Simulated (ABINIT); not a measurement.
Crystal: SnAu (Yuanjiangite).

```
Au Sn
1.0
     4.31400    0.00000    0.00000
    -2.15700    3.73603    0.00000
     0.00000    0.00000    5.51200
Au Sn
2 2
Cartesian
  0.0000 0.0000 2.7560
  0.0000 0.0000 0.0000
  2.1570 1.2453 4.1340
  0.0000 2.4907 1.3780
```

Base run:

```yaml
Program: ABINIT 10.8.3 (patched build)
Functional: PBEsol
Potentials_or_basis: JTH PAW PBE v2.0
Cutoff: 680 eV
k_mesh: 6 × 6 × 4
Occupations: fermi-dirac, width 0.05 eV
Spin: no spin polarisation
```

Its results: band gap on the k mesh none (metal or under the smearing width); pressure 1.3 GPa.

**Question.** The run is repeated on the same cell with these changes: k mesh from 6 × 6 × 4 to 3 × 3 × 2. What comes out?

**Answer.** Band gap on the k mesh none (metal or under the smearing width); pressure 2.1 GPa.

Caveats: some runs use coarse meshes; the PAW data sets were made with another functional, which shifts forces and pressure a little.

Of two timed runs behind this (PBEsol single point; inputs of 4 atoms), the shorter took 80 s of wall time and the longer 4.5 min, on one thread of Arm Neoverse V1. Launch command: `abinit run.abi > log 2>&1`. The hosts were shared, so the times are rough.
